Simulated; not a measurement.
# LuNiC2 under changes of volume

One of the cells (11.359 Å³/atom); the others are scaled copies at fixed shape and fractional positions:

```
Lu Ni C
1.0
     3.44770    0.00000    0.00000
     0.00000    2.22836    2.95700
     0.00000   -2.22836    2.95700
Lu Ni C
1 1 2
Direct
  0.00000 0.99823 0.99823
  0.50000 0.38891 0.38891
  0.50000 0.54479 0.85307
  0.50000 0.85307 0.54479
```

The cell is a database's computed one.

| Item | Value |
| --- | --- |
| Program | unnamed code |
| Functional | PBE |
| Potentials or basis | built-in PAW |
| Cutoff | 420 eV (not typed: the program's choice for these potentials) |
| k mesh | 8 × 8 × 8 |
| Occupations | fermi-dirac, width 0.05 eV |
| Spin | collinear spin, ferromagnetic start |
| Starting moments | [0.0, 1.0, 0.0, 0.0] μB |

| volume (Å³/atom) | energy over the lowest point (meV/atom) | pressure (GPa) | largest force (eV/Å) |
| --- | --- | --- | --- |
| 10.677 | 51.34 | 19.1 | 0.934 |
| 10.905 | 28.14 | 13.7 | 0.619 |
| 11.132 | 12.32 | 8.7 | 0.322 |
| 11.359 | ? | ? | ? |
| 11.586 | 0.00 | 0.3 | 0.222 |
| 11.813 | 2.26 | -3.4 | 0.470 |
| 12.040 | 9.42 | -6.6 | 0.703 |

**Question.** What does the run at 11.359 Å³/atom give?

**Answer.** Energy over the lowest point 3.15 meV/atom; pressure 4.3 GPa; largest force 0.072 eV/Å.

Worked out: A Birch-Murnaghan fit of order 3 (a polynomial in V^(-2/3)) to the other rows has its minimum at 11.60 Å³/atom with B0 = V·E''(V) = 194 GPa and B' = 4.1 at fixed shape and positions, which overstates the stiffness. It gives 3.17 meV/atom at 11.359 Å³/atom, against the run's 3.15, and -dE/dV = 4.3 GPa, against 4.3.

Energies are extrapolated to zero smearing.

Caveats: the starting moments weren't kept.

Time and hardware: 7 timed runs behind this (PBE single point; inputs of 4 atoms) took 39 to 49 s of wall time each (median 46 s), on one thread of Intel Xeon at 2.3 GHz. Launch command: `dft run input.yaml --threads 1 --pin off --max-ram 3584MiB --backend cpu --events-out ev --progress --plain --runs-dir out`. The hosts were shared with other jobs. The program was a development build.
